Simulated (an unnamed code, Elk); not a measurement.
# Where the states of InRh lie

```xyz
2
Lattice="3.1960 0.0000 0.0000 0.0000 3.1960 0.0000 0.0000 0.0000 3.1960" Properties=species:S:1:pos:R:3 pbc="T T T"
In    1.5980    1.5980    1.5980
Rh    0.0000    0.0000    0.0000
```

The cell comes from COD entry 1539275, which wasn't checked; take it as a given geometry.

No spin–orbit coupling, which matters for the heavy atoms here.

Computed with Elk 11.2.3 with local patches, DFT, PBE, all-electron APW+lo, Dirac cores, scalar-relativistic bands.

Sampling and basis: a Γ-centred 9×9×9 k mesh, Fermi–Dirac smearing of 0.0272 eV, R·Kmax = 8 on the mean sphere radius, lmax = 10, no spin polarisation; the unnamed code's LAPW agrees with Elk's plain run of this crystal in finding no gap (where the two part, Elk's levels and gaps are left out).

States per eV and cell, averaged over 0.6 eV, from -5.5 to 3.5 eV, with energies (bin centres) from the Fermi level; empty bins are left out. The partial columns, the largest 3 alone, are parts inside the muffin-tin spheres by angular momentum, or the part between the spheres (interstitial), summed over atoms of an element.

| E (eV) | total | Rh d | interstitial | In p |
| --- | --- | --- | --- | --- |
| -5.3 | 0.33 | 0.09 | 0.14 | 0.04 |
| -4.8 | 0.67 | 0.23 | 0.26 | 0.09 |
| -4.2 | 1.81 | 0.80 | 0.62 | 0.22 |
| -3.6 | 2.36 | 1.42 | 0.64 | 0.16 |
| -3.0 | 2.39 | 1.58 | 0.58 | 0.13 |
| -2.4 | 3.14 | 2.33 | 0.57 | 0.12 |
| -1.9 | 3.55 | 2.90 | 0.46 | 0.06 |
| -1.3 | 2.22 | 1.80 | 0.28 | 0.03 |
| -0.7 | 0.55 | 0.39 | 0.09 | 0.02 |
| -0.1 | 0.75 | 0.50 | 0.13 | 0.04 |
| 0.5 | 1.12 | 0.67 | 0.22 | 0.08 |
| 1.0 | 0.77 | 0.36 | 0.19 | 0.08 |
| 1.6 | 0.56 | 0.21 | 0.16 | 0.07 |
| 2.2 | 0.44 | 0.13 | 0.14 | 0.06 |
| 2.8 | 0.57 | 0.16 | 0.17 | 0.06 |
| 3.3 | 0.80 | 0.25 | 0.20 | 0.07 |

Q: Which of the resolved shells contributes most within 0.3 eV of the Fermi level?

A: Rh d, with 67 % of all states there; In p follows with 6 %.

Q: Where is the centre of the filled Rh d states between -15 eV and the top of the filled states?

A: -2.60 eV from the Fermi level.

Wall-clock with 2 atoms in the input: unnamed code, 41 s, on one thread (processor not recorded). The unnamed code was a development build.
